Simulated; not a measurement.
Ga2AsP (R3m) from a database structure, relaxed with r2SCAN, was run in a plane-wave code under altered settings. All numbers are computed, without spin polarisation but where a row says otherwise.

```yaml
crystal:
  lattice:
    - [1.96493, 1.13445, 6.41996]
    - [-1.96493, 1.13445, 6.41996]
    - [0.00000, -2.26890, 6.41996]
  atoms:
    - { symbol: Ga, position: [0.99761, 0.99761, 0.99761] }
    - { symbol: Ga, position: [0.50246, 0.50246, 0.50246] }
    - { symbol: P, position: [0.62505, 0.62505, 0.62505] }
    - { symbol: As, position: [0.12488, 0.12488, 0.12488] }
```

The base run's other keys:
```yaml
kpoints:
  mp_grid: { grid: [6, 6, 6] }
hamiltonian:
  xc: pbe
scf:
  occupations: { method: fixed }
  n_extra_bands: 5
```

It takes 7 iterations with 1701 plane waves at 420 eV and 32 k points, and leaves a mean stress of +2.64 GPa. The gap over this mesh is 0.994 eV. It ran on 4 threads of Arm Neoverse V2, with other jobs on the host.

Outcomes, with energy and stress as changes against the base:

| setting | outcome | ΔF (meV/atom) | Δ mean stress (GPa) | gap on the mesh (eV) | iterations | wall time |
| --- | --- | --- | --- | --- | --- | --- |
| scf.occupations: gaussian 0.2 | converged | 0.0 | 0.00 | 0.994 | 7 | 1.7 s |
| hamiltonian.dispersion: d4 | converged | -415 | -3.13 | 0.994 | 7 | 1.8 s |
| hamiltonian.xc: r2scan (cutoff then 500 eV) | converged | – | -2.64 | 1.463 | 7 | 4.2 s |
| scf.n_extra_bands: 1 | converged | 0.0 | 0.00 | 0.994 | 7 | 1.6 s |
| scf.mixing.beta: 0.05 | converged | 0.0 | 0.00 | 0.994 | 10 | 2.1 s |
| hamiltonian.pseudopotentials: nc (cutoff then 1143 eV) | converged | – | +0.08 | 0.987 | 8 | 5 s |
| scf.occupations: fermi_dirac 0.5 | converged | -35 | +0.60 | 1.048 | 7 | 2.2 s |
| scf.occupations: cold 0.2 (narrowed to 0.15 eV by the program) | converged | 0.0 | 0.00 | 0.994 | 9 | 2.2 s |
| scf.mixing.preconditioner: none | converged | 0.0 | 0.00 | 0.994 | 7 | 1.8 s |
| scf.occupations: cold 0.5 (narrowed to 0.15 eV by the program) | converged | 0.0 | 0.00 | 0.994 | 13 | 3.1 s |
| scf.occupations: methfessel_paxton 0.5 | converged | +0.5 | -0.02 | 0.990 | 7 | 1.7 s |

A dash marks a value that wasn't obtained or can't be compared. Stress is positive in compression. The base took 1.8 s.

- hamiltonian.dispersion: d4. The free energy moves by -415 meV an atom, the mean stress by -3.13 GPa and the gap on the mesh by 0.000 eV (to 0.994). D4, pair terms with charge-dependent coefficients and a three-body term, adds to energy, forces and stress after the SCF and leaves the bands alone.
- hamiltonian.xc: r2scan. The cutoff follows the functional, from 420 to 500 eV. The mean stress moves by -2.64 GPa and the gap on the mesh by +0.469 eV (to 1.463). It's another functional on the same cell, so totals aren't comparable.
- hamiltonian.pseudopotentials: nc. Another set of potentials replaces the default one; the cutoff becomes 1143 eV and the cell holds 46 electrons (base 46). The mean stress moves by +0.08 GPa and the gap on the mesh by -0.007 eV (to 0.987). Totals and absolute levels hang on the potentials; gap and stress can be compared.
- scf.occupations: fermi_dirac 0.5. The free energy moves by -35 meV an atom, the mean stress by +0.60 GPa and the gap on the mesh by +0.053 eV (to 1.048). The term −TS is -132 meV an atom. A width of 0.5 eV moves electrons across a gap of 0.99 eV: this is no longer the ground state.

Within 1 meV an atom, 0.1 GPa and 0.005 eV of the base stay: scf.occupations: gaussian 0.2; scf.n_extra_bands: 1; scf.mixing.beta: 0.05; scf.occupations: cold 0.2; scf.mixing.preconditioner: none; scf.occupations: cold 0.5; scf.occupations: methfessel_paxton 0.5.

Spin-orbit coupling is left out.
